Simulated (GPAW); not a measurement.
The system is ScB2.

```
Sc B
1.0
     3.15000    0.00000    0.00000
    -1.57500    2.72798    0.00000
     0.00000    0.00000    3.52000
Sc B
1 2
Direct
  0.00000 0.00000 0.00000
  0.66667 0.33333 0.50000
  0.33333 0.66667 0.50000
```

Base run:

```yaml
Program: GPAW 26.7.0
Functional: LDA
Potentials_or_basis: the program's PAW data sets (release 1.2.1) made for this functional
Cutoff: 600 eV
Basis: pw
k_mesh: 8 × 8 × 6
Occupations: fermi-dirac, width 0.05 eV
Spin: no spin polarisation
```

Its results: band gap on the k mesh none (metal or under the smearing width); pressure -10.2 GPa.

**Question.** The run is repeated on the same cell with these changes: functional from LDA to PBEsol; potentials or basis from the program's PAW data sets (release 1.2.1) made for this functional to PAW data sets generated in the run's folder for this functional. What comes out?

**Answer.** Band gap on the k mesh none (metal or under the smearing width); pressure -5.0 GPa.

Caveats: the cutoff is short for stress and forces, so pressures can be off by a GPa or more.

Wall time of the runs with 3 atoms in the input: LDA single point, 13 s on one thread of Arm Neoverse V2; PBEsol single point, 18 s on one thread of Arm Neoverse V1. Each time covers all that its run computed. The hosts were shared, so the times are rough.
